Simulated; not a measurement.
Yb on a Cu site + Cu on a Yb site in YbCdCu4

Computed with a plane-wave PAW code (scalar-relativistic, PAW set soft_2): PBE, no spin polarisation, 420 eV cutoff, k-mesh 3×3×3.

The relaxed host crystal (no gap at this level of theory):

```xyz
6
Lattice="0.0000 3.6159 3.6159 3.6159 0.0000 3.6159 3.6159 3.6159 0.0000" Properties=species:S:1:pos:R:3 pbc="T T T"
Yb    1.8080    1.8080    1.8080
Cd    0.0000    0.0000    0.0000
Cu    2.7077    4.5242    2.7077
Cu    2.7077    2.7077    4.5242
Cu    4.5242    4.5242    4.5242
Cu    4.5242    2.7077    2.7077
```

Supercell of 24 atoms, rows of the matrix [[-1,1,1],[-1,1,-1],[-1,-1,1]] times the cell vectors; Yb on a Cu site at (0.626, 0.123, 0.626); Cu on a Yb site at (0.250, -0.750, 2.250) in fractions of the cell above. Atoms are relaxed at the host's cell, from a start shaken by 0.03 Å near the defect.

Distances from the Yb atom (Å), by shell of the perfect crystal:

| shell | perfect crystal | relaxed, charge 0 |
| --- | --- | --- |
| 6 Cu | 2.56 (2.54 to 2.57) | 2.69 (2.67 to 2.70) |
| 3 Cd | 3.00 | 3.16 |
| 3 Yb | 3.00 | 3.12 |

```tsv
charge	gap of the cell on the mesh (eV)
0	0.00
```

Formation energy of the neutral defect: 2.63 eV; no atoms are exchanged with the outside, so it hangs on no chemical potential.

Caveats: 4f shell without a U, which puts 4f levels too near the Fermi level; small supercell, so energies and levels can be off by tenths of an eV; one random start near the defect, so other minima are possible.

Wall times, where recorded: PBE single point (24 atoms), 14 s; PBE cell relaxation (6 atoms), 22 s; PBE relaxation (24 atoms), 5.4 min. They ran on 8 threads of Arm Neoverse V1. Launch command: `dft run input.yaml --threads 8 --pin off --max-ram 14336MiB --backend cpu --events-out ev --progress --plain --runs-dir out`. Each time covers all that its run computed. The machines were shared, and the program was a development build.
